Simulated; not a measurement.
The calculation used DFT PBE, scalar-relativistic, plane waves, PAW. All cells share a 420 eV cutoff and Γ-centred k meshes spaced at most about 0.3 Å⁻¹ (about 0.25 or finer for metals, 2π included). No spin polarisation.

Each guess is relaxed in cell and atoms at zero pressure, on a coarse mesh first where it starts far from rest and then on a converged one. The steps can't lower the symmetry of the start, but it can rise. Energies are static (0 K, no zero-point motion).

Two unrelaxed guesses for HfTe3:

A.

```cif
data_structure
_symmetry_space_group_name_H-M 'P4mm'
_symmetry_Int_Tables_number 99
_cell_length_a 4.6226
_cell_length_b 4.6226
_cell_length_c 6.2386
_cell_angle_alpha 90.000
_cell_angle_beta 90.000
_cell_angle_gamma 90.000
_cell_volume 133.31
loop_
_atom_site_label
_atom_site_type_symbol
_atom_site_symmetry_multiplicity
_atom_site_Wyckoff_symbol
_atom_site_fract_x
_atom_site_fract_y
_atom_site_fract_z
_atom_site_occupancy
Hf1 Hf 1 a 0.00000 0.00000 0.71524 1
Te1 Te 2 c 0.50000 0.00000 0.85366 1
Te2 Te 1 a 0.00000 0.00000 0.23406 1
```

B.

```cif
data_structure
_symmetry_space_group_name_H-M 'Fmmm'
_symmetry_Int_Tables_number 69
_cell_length_a 6.8582
_cell_length_b 7.2491
_cell_length_c 9.7324
_cell_angle_alpha 90.000
_cell_angle_beta 90.000
_cell_angle_gamma 90.000
_cell_volume 483.85
loop_
_atom_site_label
_atom_site_type_symbol
_atom_site_symmetry_multiplicity
_atom_site_Wyckoff_symbol
_atom_site_fract_x
_atom_site_fract_y
_atom_site_fract_z
_atom_site_occupancy
Hf1 Hf 4 b 0.50000 0.00000 0.00000 1
Te1 Te 8 c 0.00000 0.75000 0.25000 1
Te2 Te 4 a 0.00000 0.00000 0.00000 1
```

Question: Where do they end, and which end is lower?

Answer: A ends lower, by 244 meV/atom. A: P4mm at 33.3 Å³/atom → P4mm at 47.4 Å³/atom; B: Fmmm at 30.2 Å³/atom → Fmmm at 28.6 Å³/atom. Counting Te atoms around Hf (those within 1.25 times the shortest such distance or 1.15 times the sum of covalent radii, 1.27 where that leaves under three), the end of A has Hf 5 and the end of B has Hf 6. End of A. Conventional cell: a = 4.918 Å, c = 7.838 Å. Around Hf lie 1 Te at 2.63 Å and 4 Te at 2.85 Å; around Te on a site of symmetry 2mm lie 2 Hf at 2.85 Å and 4 Te at 3.48 Å; Te on a site of symmetry 4mm is surrounded by 1 Hf at 2.63 Å. End of B. Conventional cell: a = 6.127 Å, b = 8.080 Å, c = 9.249 Å. Around Hf lie 6 Te at 3.06–3.07 Å; Te on a site of symmetry 2/m has 4 Te at 3.06–3.07 Å and 2 Hf at 3.07 Å; around Te on a site of symmetry mmm lie 2 Hf at 3.06 Å and 4 Te at 3.07 Å.

Ends held by symmetry can be saddle points. Neither end is the lowest form computed: that has space group P2_1/m (No. 11), is reached from a Materials Project cell and lies 0.48 eV/atom below the better end. Weakly bound directions are ill-defined at this level, which has no dispersion term (P4mm), and this can change margins and order among such cells. These runs have no spin–orbit coupling, which can matter for Hf and Te. Some structure types and database cells were kept out of the candidates from the start, so a known form may be missing.
